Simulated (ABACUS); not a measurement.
**ZrH2 under changes of volume**

One of the cells (9.323 Å³/atom); the others are scaled copies at fixed shape and fractional positions:

```
CELL_PARAMETERS angstrom
0.00000 2.40923 2.40923
2.40923 0.00000 2.40923
2.40923 2.40923 0.00000
ATOMIC_POSITIONS crystal
Zr 0.00000 0.00000 0.00000
H 0.25000 0.25000 0.25000
H 0.75000 0.75000 0.75000
```

The cell is a database's computed one.

```yaml
Program: ABACUS 3.10.1
Functional: PBE
Potentials_or_basis: PseudoDojo NC SR 0.4.1 PBE standard
Cutoff: 1361 eV
Density_cutoff: 5442 eV
Basis: DZP LCAO (the cutoffs set its grid)
k_mesh: 10 × 10 × 10
Occupations: fermi-dirac, width 0.05 eV
Spin: no spin polarisation
```

```tsv
volume (Å³/atom)	energy over the lowest point (meV/atom)	pressure (GPa)
8.763	?	?
8.950	5.42	5.3
9.136	1.04	2.3
9.323	0.00	-0.4
9.509	1.99	-2.9
9.696	6.69	-5.1
9.882	13.87	-7.1
```

Question: What does the run at 8.763 Å³/atom give?

Answer: Energy over the lowest point 13.48 meV/atom; pressure 8.7 GPa.

Worked out: A Birch-Murnaghan fit of order 3 (a polynomial in V^(-2/3)) to the other rows has its minimum at 9.29 Å³/atom with B0 = V·E''(V) = 131 GPa and B' = 4.0. It gives 13.53 meV/atom at 8.763 Å³/atom, against the run's 13.48, and -dE/dV = 8.7 GPa, against 8.7.

Energies are extrapolated to zero smearing.

Caveats: the atomic orbitals were generated for these runs and aren't a published set; the basis of atomic orbitals isn't converged, which shifts pressures, moduli and gaps.

Time and hardware: 7 timed runs behind this (PBE equation of state; inputs of 3 atoms) needed 6.8 to 7.8 s of wall time each (median 7.5 s), on 4 MPI ranks of AMD EPYC 7B13 (Zen 3). Launch command: `OMP_NUM_THREADS=1 mpirun -np 4 abacus > log`. The hosts were shared, so the times are rough.
